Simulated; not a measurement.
**Debugging a calculation of Al₃Ru₂**

Someone meant to compute Al₃Ru₂ with r2SCAN, plane waves and PAW and wrote this input.

```yaml
crystal:
  lattice:
    - [-1.538900875, 1.538900875, 7.14310203]
    - [1.538900875, -1.538900875, 7.14310203]
    - [1.538900875, 1.538900875, -7.14310203]
  atoms:
    - { symbol: Al, position: [0.0, 0.0, 0.0] }
    - { symbol: Al, position: [0.80618462, 0.80618462, 0.0] }
    - { symbol: Al, position: [0.19381538, 0.19381538, 0.0] }
    - { symbol: Ru, position: [0.60586857, 0.60586857, 0.0] }
    - { symbol: Ru, position: [0.39413143, 0.39413143, 0.0] }
basis:
  ecutwfc: 500
kpoints:
  mp_grid: { grid: [16, 16, 16] }
hamiltonian:
  xc: r2scan
scf:
  occupations: { method: gaussian, width: 0.1 }
output:
  forces: true
  stress: true
  eigenvalues: true
  force: true
```

Command:

```bash
dft run input.yaml --threads 1 --pin off --max-ram 2560MiB --backend cpu --events-out ev --progress --plain --runs-dir out
```

Output, shortened:

```text
Error: YAML parse error: error: line 24 column 3: unknown field `force`, expected one of write_density, write_potential, write_potential_components, volumetric_format, write_bands, fatbands, populations, hubbard, elf, band_densities, bader, dos, optics, efg, charged_corrections, wannier …
  --> <input>:24:3
   |
22 |   stress: true
23 |   eigenvalues: true
24 |   force: true
   |   ^ unknown field `force`, expected one of write_density, write_potential, write_potential_components, volumetric_format, write_bands, fatbands, populations, hubbard, elf, band_densities, bader, dos, optics, efg, charged_corrections, wannier, polarization, topological_invariants, transmission …
25 | checkpoint: { write: ck, compress: false, write_wavefunctions: fals…
   |
```

Problem. What is the cause?
A. A Hubbard U on a shell that the atom lacks
B. Plain mixing at a large step in a long cell
C. No empty bands beside a smearing
D. A key that the program doesn't know
E. Spin-orbit coupling without non-collinear spin

Solution. D. The parser takes only the keys that it knows. The cure is the key removed, its setting being given under the right name.

The change to the input:

```diff
 output:
-  force: true
```

With the mended input the run converges and gives a pressure of -0.22 GPa, a largest force of 0.009 eV/Å, no gap.

The mended run took 76 s on 1 thread of Intel(R) Xeon(R) Platinum 8259CL CPU @ 2.50GHz (Skylake/Cascade Lake), with other jobs on the host, peak memory 0.96 GiB.